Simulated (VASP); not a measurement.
P2Ru under changes of volume

One of the cells (14.713 Å³/atom); the others are scaled copies at fixed shape and fractional positions:

```xyz
6
Lattice="5.1508 0.0000 0.0000 0.0000 5.9305 0.0000 0.0000 0.0000 2.8899" Properties=species:S:1:pos:R:3 pbc="T T T"
Ru    2.5754    2.9653    1.4450
Ru    0.0000    0.0000    0.0000
P     1.7425    5.1756    1.4450
P     3.4083    0.7550    1.4450
P     4.3179    3.7202    0.0000
P     0.8329    2.2103    0.0000
```

```yaml
Program: VASP 6.6.1
Functional: PBEsol
Potentials_or_basis: VASP PAW PBE potentials, release 64 (Ru_pv, P)
Cutoff: 520 eV
k_mesh: 5 × 5 × 9
Occupations: fermi-dirac, width 0.05 eV
Spin: no spin polarisation
```

```csv
volume (Å³/atom),energy over the lowest point (meV/atom),pressure (GPa),gap on the mesh (eV),largest force (eV/Å)
13.559,?,?,?,?
13.847,8.43,7.1,0.64,0.142
14.136,0.00,2.2,0.64,0.133
14.713,7.08,-6.0,0.63,0.182
15.001,20.91,-9.5,0.62,0.219
15.290,40.62,-12.5,0.60,0.256
```

Task: What does the run at 13.559 Å³/atom give?

Result: Energy over the lowest point 26.11 meV/atom; pressure 12.5 GPa; gap on the mesh 0.63 eV; largest force 0.178 eV/Å.

Worked out: A Birch-Murnaghan fit of order 3 (a polynomial in V^(-2/3)) to the other rows has its minimum at 14.28 Å³/atom with B0 = V·E''(V) = 214 GPa and B' = 4.7 at fixed shape and positions, which overstates the stiffness. It gives 26.11 meV/atom at 13.559 Å³/atom, against the run's 26.11, and -dE/dV = 12.6 GPa, against 12.5. A parabola through the other rows of the gap, of slope 0.495 eV per unit of ln V there, extrapolates to 0.63 eV, against the run's 0.63.

Energies are extrapolated to zero smearing.

Caveats: the PAW data sets were made with another functional, which shifts forces and pressure a little; an odd mesh through Γ misses points on the zone boundary, where band edges often lie. Spin-orbit coupling on Ru is left out.

Run times: 6 timed runs behind this (PBEsol equation of state; inputs of 6 atoms) needed 41 to 44 s of wall time each (median 42 s), on 2 MPI ranks of Intel Xeon Platinum 8559C (Emerald Rapids). Launch command: `mpirun -np 2 vasp_std > vasp.out`. The hosts were shared with other jobs, which can slow a run.
